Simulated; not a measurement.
# RbBiS2: what symmetry allows forces and stress to be

```
Rb Bi S
1.0
     2.01178    1.16150    7.93177
    -2.01178    1.16150    7.93177
     0.00000   -2.32300    7.93177
Rb Bi S
1 1 2
Direct
  0.50000 0.50000 0.50000
  0.00000 0.00000 0.00000
  0.73568 0.73568 0.73568
  0.26432 0.26432 0.26432
```

Method: DFT PBE, scalar-relativistic, plane waves, PAW.

Cutoff 420 eV; k points 9×9×9 on the computed 4-atom cell (Γ-centred); Gaussian smearing, width 0.02 eV; no spin polarisation.

This distorted cell has space group R-3m, with 12 operations.

**Question.** Without a calculation: in which directions can each atom feel a force?

**Answer.** A force must be left unchanged by every operation that keeps its atom in place, so it lies in the space that those operations leave fixed. Atoms that the group maps onto each other feel forces of one size.
```json
{"atom": "Rb1", "site symmetry": "-3m", "operations at the site": "12", "equivalent to atom": "1", "allowed force (Cartesian)": "none"}
{"atom": "Bi2", "site symmetry": "-3m", "operations at the site": "12", "equivalent to atom": "2", "allowed force (Cartesian)": "none"}
{"atom": "S3", "site symmetry": "3m", "operations at the site": "6", "equivalent to atom": "3", "allowed force (Cartesian)": "along (0.00, 0.00, 1.00)"}
{"atom": "S4", "site symmetry": "3m", "operations at the site": "6", "equivalent to atom": "3", "allowed force (Cartesian)": "along (0.00, 0.00, 1.00)"}
```

That leaves 1 independent force component of 12. A relaxation in this cell that keeps the symmetry moves the atoms in these directions alone.

**Question.** And the stress tensor?

**Answer.** It must be invariant under the point group, which leaves 2 independent components: yz, xz, xy vanish; xx = yy.

**Question.** Do the computed values obey this?

**Answer.** Yes. Forces (eV/Å):
```
Rb1  0.000  0.000  0.000
Bi2  0.000  0.000  0.000
S3   0.000  0.000 -0.106
S4   0.000  0.000  0.106
```

Stress (GPa, compression positive, xx yy zz yz xz xy): 3.27 3.27 0.14 0.00 0.00 0.00. The program imposes the same operations on density, forces and stress, so this confirms the analysis and is no independent test of the calculation.

Spin–orbit coupling is left out, which can shift energies with elements as heavy as these.

Time and hardware: the PBE single point behind this (4 atoms in its input) took 6.8 s (wall time) on one thread (processor not recorded). The command was `dft run input.yaml --threads 1 --pin off --max-ram 1331MiB --backend cpu --events-out ev --progress --plain --runs-dir out`. The program was a development build.
